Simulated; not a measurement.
The system is YSb.

```
Sb Y
1.0
     0.00000    3.09500    3.09500
     3.09500    0.00000    3.09500
     3.09500    3.09500    0.00000
Sb Y
1 1
Direct
  0.00000 0.00000 0.00000
  0.50000 0.50000 0.50000
```

- Program: an electronic-structure code
- Task: relaxation of cell and atoms
- Functional: revPBE
- Potentials or basis: all-electron LAPW, scalar-relativistic
- Basis error allowed: 0.001 eV/atom
- k mesh: 8 × 8 × 8
- Occupations: fermi-dirac, width 0.05 eV
- Spin: no spin polarisation

At the start: volume 29.65 Å³/atom.

**Question.** How do energy, volume and symmetry change on relaxing?

**Answer.** Over 4 steps the energy falls by 4.2 meV/atom and the volume is 30.50 Å³/atom (+2.9 %); space group Fm-3m (No. 225, to 0.05 Å).

The path:
```tsv
step	energy change (eV)	largest force (eV/Å)	volume (Å³)
1	0.0000	0.0000	59.29
2	-0.0042	0.0000	62.18
3	-0.0084	0.0000	61.00
4	-0.0084	0.0000	61.00
```

Final structure:
```cif
data_structure
_symmetry_space_group_name_H-M 'P 1'
_symmetry_Int_Tables_number 1
_cell_length_a 4.4186
_cell_length_b 4.4186
_cell_length_c 4.4186
_cell_angle_alpha 60.000
_cell_angle_beta 60.000
_cell_angle_gamma 60.000
_cell_volume 61.00
loop_
_atom_site_label
_atom_site_type_symbol
_atom_site_fract_x
_atom_site_fract_y
_atom_site_fract_z
_atom_site_occupancy
Sb1 Sb 0.00000 0.00000 0.00000 1
Y1 Y 0.50000 0.50000 0.50000 1
```

Run time: the revPBE cell relaxation behind this (2 atoms in its input) needed 7.1 s (wall time) on one thread of AMD EPYC 9R45 (Zen 5), with a peak memory of 0.37 GiB. The command was `dft run input.yaml --threads 1 --pin off --max-ram 3072MiB --backend cpu --events-out ev --progress --plain --runs-dir out`. The host was shared, so the time is rough. The program was a development build.
